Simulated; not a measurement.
## CeCoSi: single point with PBE

Crystal: CeCoSi.

```xyz
6
Lattice="4.0243 0.0000 0.0000 0.0000 4.0243 0.0000 0.0000 0.0000 6.8434" Properties=species:S:1:pos:R:3 pbc="T T T"
Ce    2.0122    0.0000    4.6757
Ce    0.0000    2.0122    2.1678
Co    2.0122    2.0122    0.0000
Co    0.0000    0.0000    0.0000
Si    2.0122    0.0000    1.1590
Si    0.0000    2.0122    5.6844
```

The cell is a database's computed one.

```yaml
Program: an electronic-structure code
Task: single point
Functional: PBE
Potentials_or_basis: built-in PAW
Cutoff: "420 eV (not typed: the program's choice for these potentials)"
k_mesh: 7 × 7 × 4
Occupations: fermi-dirac, width 0.05 eV
Spin: collinear spin, ferromagnetic start
Starting_moments: "[1.0, 1.0, 2.0, 2.0, 0.0, 0.0] μB"
```

The pressure is 0.9 GPa, the band gap on the k mesh is none (metal or under the smearing width) and the net moment is 0.79 μB per cell. The absolute moment is 3.23 μB per cell and the site moments are Ce +0.72; Co -0.59; Si -0.00 μB.

Stress tensor (GPa, compression positive):
```
0.58 0.00 0.00
0.00 0.58 0.00
0.00 0.00 1.55
```

Levels at points of the mesh, in eV from the Fermi level:
Spin up:
```csv
k point,band 31,band 32,band 33,band 34,band 35,band 36
"(0.00, 0.00, 0.00)",-0.39,-0.39,-0.24,0.00,0.00,0.26
"(0.00, 0.00, -0.50)",-0.81,-0.04,0.13,0.15,0.15,0.21
```
Spin down:
```
            k point  band 28  band 29  band 30  band 31  band 32  band 33  band 34  band 35  band 36  band 37
 (0.00, 0.00, 0.00)    -1.15    -1.15    -0.93    -0.75    -0.10     0.03     0.08     0.45     0.45     0.72
(0.00, 0.00, -0.50)    -1.12    -1.07    -1.07    -0.93    -0.93     0.55     0.55     0.58     0.68     0.68
```

Run time: 40 s on 2 threads of Arm Neoverse V2 (shared host), peak memory 0.7 GiB.

Caveat: the magnetic or orbital state may not be the lowest; spin-orbit coupling is left out, which moves the levels of the heavy elements; without U or exact exchange the f levels are misplaced, which can close gaps and shift moments and volumes; the starting moments weren't kept. The state reached can hang on the start; a lower one may exist.
